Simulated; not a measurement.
# YbAs under changes of volume

One of the cells (23.125 Å³/atom); the others are scaled copies at fixed shape and fractional positions:

```xyz
2
Lattice="0.0000 2.8490 2.8490 2.8490 0.0000 2.8490 2.8490 2.8490 0.0000" Properties=species:S:1:pos:R:3 pbc="T T T"
Yb    0.0000    0.0000    0.0000
As    2.8490    2.8490    2.8490
```

- Program: an electronic-structure code
- Functional: HSE03
- Potentials or basis: built-in PAW
- Cutoff: 420 eV (not typed: the program's choice for these potentials)
- k mesh: 4 × 4 × 4
- Occupations: fermi-dirac, width 0.05 eV
- Spin: collinear spin, ferromagnetic start
- Starting moments: [1.0, 0.0] μB

```csv
volume (Å³/atom),energy over the lowest point (meV/atom),pressure (GPa)
21.737,109.48,11.5
22.200,?,?
22.662,54.28,7.7
23.125,34.43,6.1
23.587,19.01,4.6
24.050,7.68,3.3
24.512,0.00,2.1
```

What does the run at 22.200 Å³/atom give?

Energy over the lowest point 79.16 meV/atom; pressure 9.5 GPa.

Worked out: A Birch-Murnaghan fit of order 3 (a polynomial in V^(-2/3)) to the other rows has no minimum within the range. It gives 79.10 meV/atom at 22.200 Å³/atom, against the run's 79.16, and -dE/dV = 9.5 GPa, against 9.5.

Energies are extrapolated to zero smearing.

Caveats: all runs use coarse meshes; the magnetic or orbital state may not be the lowest; the PAW data sets come from PBE, with cores solved anew for the run's functional, which leaves a small shift of forces and pressure; the thresholds are loose for stress.

Timing: 7 timed runs behind this (HSE03 single point; inputs of 2 atoms) took 24 to 34 s of wall time each (median 26 s), on 2 threads of Intel Xeon Platinum 8581C (Emerald Rapids). Launch command: `dft run input.yaml --threads 2 --pin off --max-ram 5632MiB --backend cpu --events-out ev --progress --plain --runs-dir out`. The hosts were shared, and the program was a development build.
